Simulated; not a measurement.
# LuN (Fm-3m): single point with PBE0

Aim: the single point of LuN with PBE0.

Everything below comes from runs of the program. Logs are shortened: lines on timing, memory, paths and dates and some standing lists are left out, and cuts for length are marked.

## (1) Starting point

It takes space group Fm-3m (No. 225, cubic). Conventional cell: a = 4.766 Å, b = 4.766 Å, c = 4.766 Å, α = 90.00°, β = 90.00°, γ = 90.00°. Lu (site symmetry m-3m) is surrounded by 6 N at 2.38 Å. Around N (site symmetry m-3m) lie 6 Lu at 2.38 Å.

## (2) Single point, PBE0

input reads:

```
crystal:
  lattice:
    - [0.0, 2.383, 2.383]
    - [2.383, 0.0, 2.383]
    - [2.383, 2.383, 0.0]
  atoms:
    - { symbol: Lu, position: [0.0, 0.0, 0.0] }
    - { symbol: "N", position: [0.5, 0.5, 0.5] }
hamiltonian:
  xc: pbe0
  pseudopotentials: { kind: paw }
kpoints:
  mp_grid: { grid: [6, 6, 6] }
scf:
  occupations: { method: fermi_dirac, width: 0.05 }
output:
  forces: true
  stress: true
  eigenvalues: true
  write_density: true
  write_potential: true
  elf: true
  volumetric_format: npy
```

Potentials or basis: built-in PAW.

What it wrote:

```text
Warning: output.stress: scf.convergence.dr2_threshold = 1e-7 eV (the SCF's general default) is looser than the 2e-10 eV advised for a printed stress (1e-10 eV for each atom of the cell: 2). What an SCF threshold leaves in a stress goes as its square root, and in the free energy as the threshold itself, and one threshold admits the most on a small cell: of the crystals measured, under no hybrid functional and no lock of the moments, on runs that ended without the residual-converged pass, on stresses that held no estimate of that error, the worst erred by over 100 MPa in a component at 1e-7 eV an atom and by under 5 at 1e-10. Set scf.convergence.dr2_threshold to 2e-10 eV or tighter. The threshold is an SCF's pass mark: one that does not reach it within its budget of iterations ends unconverged, or closes short of it on a stop that the run arms, and scf.convergence.dr2_threshold's page says what that costs each kind of run
Warning: output.stress: scf.exx.energy_threshold = 1e-6 eV is looser than the 2e-8 eV advised for a stress under a hybrid functional (1e-8 eV for each atom of the cell: 2). Every SCF of the exchange loop can meet its threshold on dr2 while the loop round them stops early: no threshold on dr2 bounds what that leaves in the stress. Set scf.exx.energy_threshold to 2e-8 eV or tighter. The threshold is the loop's pass mark: a loop that does not reach it within its budget of cycles ends unconverged, and scf.exx.energy_threshold's page has the law
GPUs: using 1 of 1 available (devices: 1).
Engine: dft, x86_64-unknown-linux-gnu
Pseudopotentials: kind: paw
Pseudopotential: Lu, paw, valence charge 25, recommended cutoff 420 eV (normal), Lu.paw
Pseudopotential: N, paw, valence charge 5, recommended cutoff 420 eV (normal), N.paw
Functional definition: PBE0
  parameter a = 0.25
  parameter kappa = 0.804
  parameter beta = 0.06672455060314922
  exchange = (1 - a)*pbe_x(kappa = kappa, mu = beta*pi^2/3) + a*exact_x
  correlation = pbe_c(beta = beta)
device memory: the entry about to start is reckoned to put 0.5 GiB on a device that reports 24.6 GiB free (of which the cap on the GPU budget leaves the run 18.0 GiB)
GPU FFT provider: cuFFT
GPU libraries: cuBLAS 13.8.2, cuFFT 12.4.0, cuSOLVER 12.3.4
Crystal: 2 atoms, lattice volume = 27.065 Å³
Basis set: ecut = 420 eV, 531 PW (Γ), exchange–correlation on 48×48×48 points (8 copies of the dense FFT grid, shifted against one another)
Bands: 19, of which v1, the nominal top of the filled ones, is band 15 counted from 1 (14 counted from 0)
Symmetry: 48 space group operations
Space group: Fm-3m (ITA 225), of the structure as read, at distance tolerance 3.0e-5 Å
k-points: 16 of 216
Non-local potential: Lu, projectors of the file, l = 0: 3, l = 1: 2, l = 2: 2, l = 3: 3
Non-local potential: N, projectors of the file, l = 0: 2, l = 1: 2, l = 2: 1
PAW form: soft (Blöchl's): semilocal exchange-correlation on the pseudo side does not see the compensation charge
PAW frozen core: Lu, regenerated for the run's functional, and the local potential with it (the file was generated under x = pbe(κ = 0.804, μ = 0.2195149727645171), c = pbe(β = 0.06672455060314922))
PAW frozen core: N, regenerated for the run's functional, and the local potential with it (the file was generated under x = pbe(κ = 0.804, μ = 0.2195149727645171), c = pbe(β = 0.06672455060314922))
PAW one-centre angular grid: Lu, 590 points (default); XC on 64 Gauss nodes
PAW one-centre angular grid: N, 110 points (default); XC on 64 Gauss nodes
Initial density: superposition of atomic densities (neutral atoms: chi_scale 0, normalization atom), corrected by the library's trained network
Initial wavefunctions: pseudopotential atomic-orbital guess
GPU buffer pool allocated for 13824 grid points (all kernels)
GPU transforms: local potential and band sums: pruned to the plane-wave sphere, on 24×24×24
Functional: x = pbe(κ = 0.804, μ = 0.2195149727645171), c = pbe(β = 0.06672455060314922), warm-up for x = 0.75 pbe(κ = 0.804, μ = 0.2195149727645171) + 0.25 exact, c = pbe(β = 0.06672455060314922)
SCF iter   1: F=—  HF=-15119.943538 eV  |F-HF|=—  |Δ(HF+E_count)|=         —  Δρ=1.50e-3  dr2=3.34e-4  ethr=1.77e-3  ⟨swp⟩=5.1  Hψ=1256  notcnv=0
preconditioner: auto → Kerker (q_TF=auto, 2.776 Å⁻¹)  [metal: Δε(μ)=0.077 eV  Ē_g=14.439 eV  σ=0.050 eV  W_gap=0.37  n_scr=14 (ndim 8)  ℏωp=37.8 eV  f_vac=0.000  D(μ)=0.24/eV (n_scr^D=0)]
SCF iter   2: F=—  HF=-15119.943566 eV  |F-HF|=—  |Δ(HF+E_count)|=   2.77e-5  Δρ=1.18e-3  dr2=2.62e-4  ethr=1.11e-6  ⟨swp⟩=5.0  Hψ=1140  notcnv=0
iter 3 solved again at ethr=1.66e-8 eV; its pass at ethr=8.74e-7 eV (dr2=4.98e-6 eV) is discarded
SCF iter   3: F=—  HF=-15119.943128 eV  |F-HF|=—  |Δ(HF+E_count)|=   4.37e-4  Δρ=2.46e-4  dr2=5.01e-6  ethr=1.66e-8  ⟨swp⟩=2.2  Hψ=1435  notcnv=0
SCF iter   4: F=—  HF=-15119.943136 eV  |F-HF|=—  |Δ(HF+E_count)|=   7.46e-6  Δρ=4.30e-5  dr2=3.54e-7  ethr=1.66e-8  ⟨swp⟩=3.0  Hψ=755  notcnv=0
SCF iter   5: F=—  HF=-15119.943136 eV  |F-HF|=—  |Δ(HF+E_count)|=   4.19e-8  Δρ=1.80e-5  dr2=6.02e-8  ethr=1.18e-9  ⟨swp⟩=4.1  Hψ=858  notcnv=0
SCF iter   6: F=—  HF=-15119.943136 eV  |F-HF|=—  |Δ(HF+E_count)|=   3.20e-8  Δρ=7.89e-6  dr2=1.77e-8  ethr=2.01e-10  ⟨swp⟩=3.0  Hψ=600  notcnv=0
SCF iter   7: F=—  HF=-15119.943136 eV  |F-HF|=—  |Δ(HF+E_count)|=   1.88e-9  Δρ=2.29e-6  dr2=1.15e-9  ethr=5.89e-11  ⟨swp⟩=3.0  Hψ=611  notcnv=0
SCF iter   8: F=-15119.943136 eV  HF=-15119.943136 eV  |F-HF|=4.91e-11  |Δ(HF+E_count)|=  7.15e-10  Δρ=9.41e-7  dr2=1.04e-10  ethr=3.82e-12  ⟨swp⟩=4.1  Hψ=829  notcnv=0
[... 35 lines left out ...]
GPU FFT provider: cuFFT
GPU libraries: cuBLAS 13.8.2, cuFFT 12.4.0, cuSOLVER 12.3.4
GPU buffer pool allocated for 13824 grid points (all kernels)
GPU transforms: local potential and band sums: pruned to the plane-wave sphere, on 24×24×24
Exchange kernel: α = 0.2500, full range, Wigner–Seitz truncation, v(0) = 11249.9187 eV·Å³, q-mesh 6×6×6, nearest image of the exchange supercell L = 20.22 Å, pair-density grid 15×15×15, without the augmentation charges, whose exchange is taken in its separable form by FFT convolution over the k-point mesh (sized by the pseudopotential files, 20×20×20 at the most), smooth part of the exact exchange by density-matrix convolution in up to 2.02 GiB of GPU memory as planned if the GPU has room (build and FFT work areas not counted)
Frozen-core exchange: fock
SCF iter   1: F=—  HF=-15117.579816 eV  |F-HF|=—  |Δ(HF+E_count)|=         —  Δρ=4.42e-4  dr2=6.19e-5  ethr=6.46e-6  ⟨swp⟩=3.4  Hψ=673  notcnv=0
preconditioner: auto → none  [insulator: Δε(μ)=1.568 eV  Ē_g=18.114 eV  σ=0.050 eV  W_gap=1.00  n_scr=14 (ndim 8)  ℏωp=37.8 eV  f_vac=0.000  D(μ)=0.00/eV (n_scr^D=0)]
SCF iter   2: F=—  HF=-15117.579799 eV  |F-HF|=—  |Δ(HF+E_count)|=   1.75e-5  Δρ=1.14e-4  dr2=1.12e-5  ethr=1.60e-7  ⟨swp⟩=3.6  Hψ=780  notcnv=0
SCF iter   3: F=—  HF=-15117.579798 eV  |F-HF|=—  |Δ(HF+E_count)|=   8.03e-7  Δρ=4.78e-5  dr2=1.00e-5  ethr=6.82e-9  ⟨swp⟩=4.1  Hψ=866  notcnv=0
SCF iter   4: F=—  HF=-15117.579927 eV  |F-HF|=—  |Δ(HF+E_count)|=   1.29e-4  Δρ=1.44e-4  dr2=8.05e-6  ethr=8.83e-10  ⟨swp⟩=4.9  Hψ=1089  notcnv=0
SCF iter   5: F=—  HF=-15117.579925 eV  |F-HF|=—  |Δ(HF+E_count)|=   2.17e-6  Δρ=1.39e-5  dr2=2.53e-7  ethr=8.83e-10  ⟨swp⟩=4.9  Hψ=747  notcnv=0
SCF iter   6: F=—  HF=-15117.579925 eV  |F-HF|=—  |Δ(HF+E_count)|=   2.58e-8  Δρ=4.57e-6  dr2=1.66e-7  ethr=2.36e-10  ⟨swp⟩=3.0  Hψ=619  notcnv=0
SCF iter   7: F=-15117.579926 eV  HF=-15117.579926 eV  |F-HF|=1.26e-7  |Δ(HF+E_count)|=   9.85e-7  Δρ=1.94e-5  dr2=1.57e-7  ethr=9.84e-12  ⟨swp⟩=5.5  Hψ=1174  notcnv=0
SCF 4 stopped early in 7 iterations: F = -15117.579926 eV  dr2 = 1.57e-7
hybrid outer 3: dexx = +2.556e-5 eV, tail = 5.02e-7 eV, Δε = 2.13e-2 eV (about 9.38e-4 eV left of the loop's levels)
GPU FFT provider: cuFFT
GPU libraries: cuBLAS 13.8.2, cuFFT 12.4.0, cuSOLVER 12.3.4
GPU buffer pool allocated for 13824 grid points (all kernels)
GPU transforms: local potential and band sums: pruned to the plane-wave sphere, on 24×24×24
Exchange kernel: α = 0.2500, full range, Wigner–Seitz truncation, v(0) = 11249.9187 eV·Å³, q-mesh 6×6×6, nearest image of the exchange supercell L = 20.22 Å, pair-density grid 15×15×15, without the augmentation charges, whose exchange is taken in its separable form by FFT convolution over the k-point mesh (sized by the pseudopotential files, 20×20×20 at the most), smooth part of the exact exchange by density-matrix convolution in up to 2.02 GiB of GPU memory as planned if the GPU has room (build and FFT work areas not counted)
Frozen-core exchange: fock
SCF iter   1: F=—  HF=-15117.579926 eV  |F-HF|=—  |Δ(HF+E_count)|=         —  Δρ=1.16e-5  dr2=4.61e-8  ethr=8.36e-9  ⟨swp⟩=4.4  Hψ=671  notcnv=0
preconditioner: auto → none  [insulator: Δε(μ)=1.565 eV  Ē_g=18.111 eV  σ=0.050 eV  W_gap=1.00  n_scr=14 (ndim 8)  ℏωp=37.8 eV  f_vac=0.000  D(μ)=0.00/eV (n_scr^D=0)]
SCF iter   2: F=-15117.579926 eV  HF=-15117.579926 eV  |F-HF|=3.40e-10  |Δ(HF+E_count)|=   1.16e-8  Δρ=1.91e-6  dr2=1.71e-9  ethr=1.53e-10  ⟨swp⟩=3.2  Hψ=611  notcnv=0
SCF 5 converged in 2 iterations: F = -15117.579926 eV  dr2 = 1.71e-9
  Residual-converged pass: ⟨swp⟩=4.0  Hψ=897  notcnv=0  max |occ|·‖R‖ = 2.4e-6 eV (tolerance 2.4e-6 eV)  dr2=1.79e-9  dr2_onsite=2.36e-10  max |Δocc| = 6.4e-18
hybrid outer 4: dexx = +6.786e-9 eV, tail = 3.83e-9 eV, Δε = 4.23e-4 eV (about 7.61e-5 eV left of the loop's levels)
hybrid SCF converged: 4 outer / 18 inner (+8 warm-up), last move |dexx| = 6.79e-9 eV, tail = 3.83e-9 eV
Stability not checked: this state was not tested for a lower state beside it, because the functional holds exact exchange (a hybrid, or Hartree-Fock), whose exchange loop this test does not read (fock_operator; see scf.lower_state_search)
Free energy (F): -15117.579926 eV
Frozen-core exchange: fock
Harris-Foulkes:  -15117.579926 eV  (|F-HF|=3.40e-10)
Internal energy: -15117.579926 eV  (E = F + TS)
E sigma→0 (E₀):  -15117.579926 eV
Fermi energy:    16.394343 eV
--- Per-component energies (eV) ---
  E_band       = 71.989696
  E_kinetic    = 548.664906
  E_local      = -6178.500745  (includes V_loc(G=0)·N_el)
  E_nonlocal   = 608.735155
  E_hartree    = 2583.762175
  E_xc         = -215.686819
  E_vxc        = -259.489409  (∫ρ·V_xc dr)
  E_exx        = -132.696645  (= α·E_x^exact, valence–valence)
  E_paw        = -7419.903784  (= ΣΔE_a)
  E_vpaw       = 450.446951  (= ΣTr[D̂ρ^β])
  E_aug_tail   = 0.000165  (compensation charges beyond the density's cutoff)
  E_ewald      = -4913.574726
  E_core_change = 1.620403  (= ΣΔE_core)
  E_smearing   = -0.000000  (= −TS)
  E_closure    = -0.000011  (closes the sum)
  Σ components = -15117.579926   (vs F -15117.579926, Δ=1.82e-12)
--- Forces (eV/Å), atoms counted from 1 ---
  atom   1  Lu    -0.00000000    -0.00000000     0.00000000
  atom   2  N      0.00000000    -0.00000000    -0.00000000
  max |Σ_I F_I| component: 1.26e-29 eV/Å
--- Stress (GPa, compression-positive) ---
       -0.789137       0.000000       0.000000
        0.000000      -0.789137      -0.000000
       -0.000000      -0.000000      -0.789137
  P = ⅓ Tr σ = -0.7891 GPa (-7.891 kbar)
--- Band table (eV; the first three rows and the last of 16) ---
  k-point 0: bands = ["-41.5253", "-10.6594", "-10.6594", "-10.6594", "0.1145", "9.8370", "9.8370", "9.8370", "9.9331", "10.0877", "10.0877", "10.0877", "15.6120", "15.6120", "15.6120", "20.8041", "20.8041", "20.8041", "20.9199"]
  k-point 1: bands = ["-41.5121", "-10.9226", "-10.6780", "-10.6780", "0.6478", "9.8120", "9.8749", "9.8749", "9.9509", "10.0618", "10.0618", "10.0882", "13.7706", "14.6318", "14.6318", "20.9254", "21.6051", "21.6051", "22.7113"]
  k-point 2: bands = ["-41.4856", "-11.4014", "-10.7148", "-10.7148", "1.7584", "9.7868", "9.9718", "9.9718", "9.9887", "10.0222", "10.0222", "10.0892", "11.2964", "13.2361", "13.2361", "21.9297", "23.4999", "23.4999", "24.8739"]
  k-point 15: bands = ["-41.4549", "-11.3060", "-11.0710", "-10.9909", "1.4402", "9.8992", "9.9490", "9.9907", "10.0268", "10.0308", "10.0490", "10.0653", "12.9644", "13.1890", "13.5699", "19.8574", "23.8899", "25.7814", "26.8183"]
```

Run time: 49 s. Hardware: 1 × NVIDIA H100 80GB HBM3 with 2 threads of AMD EPYC 7R13 (Zen 3), shared host; peak memory 1.8 GiB.

Results:

* Free energy: -15117.5799 eV
* Pressure: -0.8 GPa
* Band gap on the k mesh: 1.56 eV, indirect (least direct gap 2.31 eV)

Caveat: the pressure holds a Pulay correction of +0.3 GPa for the finite cutoff; spin-orbit coupling is left out, which moves the levels of the heavy elements; the PAW data sets come from PBE, with cores solved anew for the run's functional, which leaves a small shift of forces and pressure; the thresholds are loose for stress.
